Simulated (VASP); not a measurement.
# La7H16 (a cell with a defect) in VASP: further runs, part 2 of 2

VASP 6.6.1.

### 3 Single point, PBE

Input file INCAR:

```
PREC     = Accurate       # precision mode
ENCUT    = 520            # plane-wave cutoff, eV
EDIFF    = 1E-6           # SCF threshold, eV
ISMEAR   = -1             # smearing method
SIGMA    = 0.05           # smearing width, eV
LREAL    = Auto         
LASPH    = True           # aspherical terms in the spheres
NELM     = 100            # most SCF steps
ALGO     = Fast           # electronic algorithm
ISIF     = 2              # what is computed and relaxed
LWAVE    = False          # write WAVECAR
LCHARG   = False          # write CHGCAR
GGA      = PE             # functional
NBANDS   = 64             # bands
```

Input file KPOINTS:

```
Automatic mesh
0
Gamma
  2 2 2
```

Input file POSCAR:

```
La7H16
1.0
    0.0000000000      5.5962860000      5.5962860000
    5.5962860000      0.0000000000      5.5962860000
    5.5962860000      5.5962860000      0.0000000000
H La
16 7
Direct
    0.1220328982      0.0888469603      0.1273285533
    0.3635738059      0.4137924688      0.3767034065
    0.1104988201      0.1711599443      0.6093621734
    0.3942041204      0.3559617932      0.8918598871
    0.1226950338      0.6537484860      0.1374594687
    0.3722322269      0.8356631523      0.3778228990
    0.1907621412      0.5515619645      0.6853548050
    0.3592839966      0.8868429884      0.8591292511
    0.6067694718      0.1409818047      0.1085679860
    0.8989524481      0.3888809471      0.3905434783
    0.6144239233      0.0990599837      0.6254251480
    0.8799509174      0.4107238265      0.8611993740
    0.6429226455      0.6050244752      0.1394337244
    0.8154702065      0.9284926646      0.3161964024
    0.6366309728      0.6524700489      0.6204345167
    0.8760954140      0.8404321187      0.8789428382
   -0.0167098322      0.0294536412     -0.0404584398
    0.0167864902      0.4737783237      0.0375186329
    0.0090719095      0.6380483413      0.4919768218
    0.4992925665     -0.0267850857      0.0009688568
    0.4610760601      0.0266456182      0.4842489287
    0.5013846683      0.5181720520     -0.0014659723
    0.5450086897      0.4714842129      0.5139175339
```

Potentials or basis: VASP PAW PBE potentials, release 64 (H, La).

Launch:

```
$ cat potpaw_PBE.64/H/POTCAR potpaw_PBE.64/La/POTCAR > POTCAR
$ mpirun -np 1 vasp_std > vasp.out
```

Run time: 24 min. Hardware: 1 thread of Intel Xeon 6975P-C (Granite Rapids), shared host; peak memory 0.56 GiB.

Results (log left out):

```
Free energy            : -98.6444 eV
Pressure               : 0.5 GPa
Largest force          : 0.996 eV/Å
Band gap on the k mesh : none (metal or under the smearing width)
```

Forces in eV/Å, atoms in the order of the input:
```
H   -0.003 -0.110  0.158
H   -0.089  0.026 -0.019
H    0.223 -0.018  0.241
H    0.011 -0.024  0.016
H   -0.087 -0.021 -0.007
H    0.007  0.110  0.156
H   -0.053 -0.127 -0.031
H   -0.007  0.006  0.000
H    0.003  0.017  0.020
H    0.233 -0.002  0.227
H    0.099 -0.062 -0.010
H   -0.012 -0.020  0.014
H   -0.006 -0.014 -0.001
H   -0.036  0.076  0.001
H   -0.024  0.048  0.033
H    0.107  0.076 -0.011
La   0.078  0.072 -0.033
La   0.005 -0.030  0.051
La  -0.509 -0.002 -0.857
La   0.048  0.002  0.024
La  -0.024  0.048  0.053
La  -0.040  0.003 -0.006
La   0.077 -0.053 -0.019
```

Stress tensor (GPa, compression positive):
```
-0.02 -0.01 -1.41
-0.01  1.92 -0.10
-1.41 -0.10 -0.26
```

Levels at points of the mesh, in eV from the Fermi level:
| k point | band 43 | band 44 | band 45 | band 46 | band 47 | band 48 | band 49 | band 50 | band 51 | band 52 |
| --- | --- | --- | --- | --- | --- | --- | --- | --- | --- | --- |
| (0.00, 0.00, 0.00) | -2.06 | -1.46 | -1.15 | -0.86 | -0.81 | 0.79 | 1.04 | 1.05 | 1.13 | 1.14 |
| (0.50, 0.00, 0.00) | -2.39 | -2.24 | -0.42 | -0.39 | -0.16 | 0.18 | 0.35 | 0.75 | 1.21 | 1.31 |
| (0.00, 0.50, 0.00) | -2.40 | -1.81 | -0.20 | -0.13 | -0.06 | 0.07 | 0.33 | 0.56 | 1.01 | 1.28 |
| (0.00, 0.00, 0.50) | -2.39 | -2.24 | -0.43 | -0.40 | -0.17 | 0.19 | 0.36 | 0.75 | 1.20 | 1.30 |
| (0.50, 0.50, 0.50) | -2.41 | -1.78 | -0.19 | -0.13 | -0.06 | 0.03 | 0.34 | 0.57 | 1.02 | 1.28 |
| (0.50, 0.50, 0.00) | -2.72 | -2.31 | -0.16 | -0.02 | 0.05 | 0.38 | 0.51 | 0.63 | 0.96 | 1.03 |
| (0.00, 0.50, 0.50) | -2.73 | -2.31 | -0.15 | 0.02 | 0.07 | 0.40 | 0.51 | 0.61 | 0.96 | 1.00 |
| (0.50, 0.00, 0.50) | -2.73 | -1.67 | -0.44 | -0.04 | 0.18 | 0.55 | 0.61 | 0.70 | 0.73 | 1.14 |

Caveat: the k mesh is coarse (spacing up to 0.49 Å⁻¹), so the values aren't converged.

### 4 Single point, PBE

Input file INCAR:

```
SYSTEM = La7H16
  PREC = Accurate
  ENCUT = 520
  EDIFF = 1E-7
  ISMEAR = -1
  SIGMA = 0.05
  LREAL = Auto
  LASPH = .TRUE.
  NELM = 100
  ALGO = Fast
  ISIF = 2
  LWAVE = .FALSE.
  LCHARG = .TRUE.
  GGA = PE
  LELF = .TRUE.
  LVHAR = .TRUE.
  NBANDS = 64
```

Input file KPOINTS:

```
regular mesh
0
G
  2 2 2
  0 0 0
```

Input file POSCAR:

```
La7H16
1.0
    0.0000000000      5.5962860000      5.5962860000
    5.5962860000      0.0000000000      5.5962860000
    5.5962860000      5.5962860000      0.0000000000
H La
16 7
Direct
    0.1173908910      0.0689037337      0.1492641727
    0.3521337187      0.4305723474      0.3830588715
    0.1125660840      0.1402294307      0.6063167608
    0.3938118066      0.3549731911      0.8957573827
    0.1173889254      0.6640289649      0.1492293282
    0.3521397941      0.8337922687      0.3830574420
    0.1990704192      0.5532281588      0.6941780674
    0.3600171614      0.8909809113      0.8576137817
    0.6041030605      0.1438277994      0.1077931864
    0.8992564890      0.3567293559      0.3871416686
    0.6299399280      0.0888483898      0.6221803174
    0.8797323797      0.4118218762      0.8674361889
    0.6438168099      0.6079530246      0.1398264849
    0.8040888189      0.9460188418      0.3034483942
    0.6299585118      0.6586310993      0.6221647714
    0.8797240706      0.8405893659      0.8674637965
   -0.0165930583      0.0319736161     -0.0477646246
    0.0140038411      0.4728495827      0.0399003017
    0.0374710120      0.7500260887      0.4620983452
    0.5005994154     -0.0249314456     -0.0000746030
    0.4593498259      0.0264209156      0.4874048610
    0.5005783300      0.5239663412     -0.0000953311
    0.5515318552      0.4660751791      0.5159044766
```

Launch:

```
$ cat potpaw_PBE.64/H/POTCAR potpaw_PBE.64/La/POTCAR > POTCAR
$ mpirun -np 1 vasp_std > vasp.out
```

Run time: 28 min. Hardware: 1 thread of Intel Xeon 6975P-C (Granite Rapids), shared host; peak memory 0.54 GiB.

Results (log left out):

* Free energy: -98.1503 eV
* Pressure: -0.1 GPa
* Largest force: 0.088 eV/Å
* Band gap on the k mesh: none (metal or under the smearing width)

Forces on the atoms (eV/Å):
```
H   -0.010 -0.007  0.001
H   -0.004  0.003  0.008
H   -0.010  0.003  0.010
H   -0.003  0.000  0.004
H   -0.001 -0.007  0.010
H   -0.008  0.003  0.004
H    0.014 -0.026 -0.013
H    0.006  0.001 -0.006
H   -0.002 -0.004  0.002
H    0.000 -0.022  0.000
H   -0.011  0.000  0.001
H    0.004  0.001 -0.007
H    0.005  0.001 -0.006
H    0.011  0.026 -0.011
H    0.000  0.000  0.011
H    0.007  0.001 -0.004
La  -0.023 -0.043  0.022
La  -0.004 -0.011  0.003
La   0.023  0.082 -0.024
La   0.011  0.010  0.020
La   0.015 -0.017 -0.015
La  -0.018  0.012 -0.010
La  -0.002 -0.008  0.001
```

Stress tensor (GPa, compression positive):
```
-1.21  0.04 -1.27
 0.04  2.26 -0.04
-1.27 -0.04 -1.21
```

Levels at points of the mesh, in eV from the Fermi level:
```
           k point  band 44  band 45  band 46  band 47  band 48  band 49
(0.00, 0.00, 0.00)    -1.43    -1.21    -0.91    -0.80     0.55     0.94
(0.50, 0.00, 0.00)    -2.24    -0.67    -0.58    -0.12     0.17     0.23
(0.00, 0.50, 0.00)    -1.65    -0.24    -0.18     0.02     0.18     0.23
(0.00, 0.00, 0.50)    -2.24    -0.67    -0.59    -0.13     0.17     0.24
(0.50, 0.50, 0.50)    -1.65    -0.24    -0.18     0.02     0.18     0.23
(0.50, 0.50, 0.00)    -2.17    -0.45    -0.10     0.05     0.22     0.37
(0.00, 0.50, 0.50)    -2.17    -0.45    -0.10     0.05     0.22     0.37
(0.50, 0.00, 0.50)    -1.24    -0.69    -0.05     0.09     0.38     0.56
```

Caveat: the k mesh is coarse (spacing up to 0.49 Å⁻¹), so the values aren't converged. Spin-orbit coupling is left out, which matters for the levels of La.

### 5 Single point, PBE

Input file INCAR:

```
SYSTEM = La7H16
PREC = Accurate
ENCUT = 520
EDIFF = 1E-6
ISMEAR = -1
SIGMA = 0.05
LREAL = Auto
LASPH = .True.
NELM = 60
ALGO = Fast
ISIF = 2
LWAVE = .False.
LCHARG = .False.
GGA = PE
NBANDS = 64
```

Input file KPOINTS:

```
regular mesh
0
Gamma
  2 2 2
  0 0 0
```

Input file POSCAR:

```
La7H16
1.0
    0.0000000000      5.5962860000      5.5962860000
    5.5962860000      0.0000000000      5.5962860000
    5.5962860000      5.5962860000      0.0000000000
H La
16 7
Direct
    0.1226248980      0.0856244659      0.1375976853
    0.3721832658      0.4138455397      0.3779090275
    0.1104888135      0.1083202324      0.6094477659
    0.3941736537      0.3575608001      0.8919325245
    0.1220309327      0.6613386092      0.1273390960
    0.3635224326      0.8454827898      0.3767797965
    0.1907531173      0.5719227002      0.6854528164
    0.3592504922      0.8942883727      0.8591904524
    0.6067415961      0.1432479505      0.1086349947
    0.8989209987      0.3214862500      0.3906176346
    0.6365780805      0.0900511518      0.6205031337
    0.8760841565      0.4040814747      0.8789941222
    0.6428901239      0.6122124566      0.1395009119
    0.8154375062      0.9393589784      0.3162743112
    0.6144662728      0.6606560136      0.6254780403
    0.8799062450      0.8476671850      0.8612746025
   -0.0167325258      0.0272596862     -0.0403982212
    0.0167450341      0.4714669693      0.0376017237
    0.0090432297      0.8603517583      0.4920737611
    0.5013183744     -0.0184904774     -0.0014041455
    0.4610382672      0.0275954446      0.4843156694
    0.4992966764      0.5260858720      0.0010487312
    0.5449897486      0.4691628519      0.5139731064
```

Launch:

```
$ cat potpaw_PBE.64/H/POTCAR potpaw_PBE.64/La/POTCAR > POTCAR
$ mpirun -np 1 vasp_std > vasp.out
```

Wall time 23 min (1 thread of Intel Xeon 6975P-C (Granite Rapids), shared host); peak memory 0.55 GiB.

Results (log left out):

```yaml
Free_energy: -98.6434 eV
Pressure: 0.6 GPa
Largest_force: 0.997 eV/Å
Band_gap_on_the_k_mesh: none (metal or under the smearing width)
```

Forces in eV/Å, atoms in the order of the input:
```
H    0.007 -0.021  0.087
H   -0.155  0.109 -0.007
H   -0.241 -0.018 -0.223
H   -0.016 -0.024 -0.011
H   -0.158 -0.109  0.003
H    0.019  0.026  0.089
H    0.031 -0.127  0.053
H    0.000  0.006  0.008
H   -0.019  0.017 -0.002
H   -0.227 -0.002 -0.232
H   -0.034  0.048  0.025
H    0.012  0.076 -0.106
H    0.001 -0.013  0.006
H   -0.001  0.076  0.036
H    0.010 -0.062 -0.099
H   -0.014 -0.020  0.012
La   0.033  0.072 -0.078
La  -0.052 -0.031 -0.005
La   0.857 -0.002  0.509
La   0.005  0.004  0.039
La  -0.053  0.048  0.024
La  -0.025  0.000 -0.048
La   0.019 -0.052 -0.078
```

Stress tensor (GPa, compression positive):
```
-0.24  0.09 -1.40
 0.09  1.95  0.01
-1.40  0.01  0.00
```

Levels at points of the mesh, in eV from the Fermi level:
```tsv
k point	band 43	band 44	band 45	band 46	band 47	band 48	band 49	band 50	band 51	band 52
(0.00, 0.00, 0.00)	-2.06	-1.46	-1.15	-0.86	-0.81	0.79	1.04	1.04	1.13	1.14
(0.50, 0.00, 0.00)	-2.39	-2.24	-0.42	-0.39	-0.16	0.18	0.35	0.75	1.21	1.30
(0.00, 0.50, 0.00)	-2.41	-1.78	-0.19	-0.13	-0.06	0.03	0.34	0.57	1.02	1.28
(0.00, 0.00, 0.50)	-2.39	-2.24	-0.43	-0.40	-0.17	0.19	0.36	0.75	1.20	1.30
(0.50, 0.50, 0.50)	-2.40	-1.81	-0.20	-0.13	-0.06	0.07	0.33	0.56	1.01	1.28
(0.50, 0.50, 0.00)	-2.73	-2.30	-0.15	0.02	0.07	0.40	0.51	0.61	0.96	1.00
(0.00, 0.50, 0.50)	-2.72	-2.31	-0.16	-0.02	0.05	0.38	0.51	0.63	0.96	1.03
(0.50, 0.00, 0.50)	-2.73	-1.66	-0.44	-0.04	0.18	0.55	0.61	0.70	0.73	1.14
```

Caveat: the k mesh is coarse (spacing up to 0.49 Å⁻¹), so the values aren't converged. The run has no spin-orbit coupling, so splittings on La are missing.
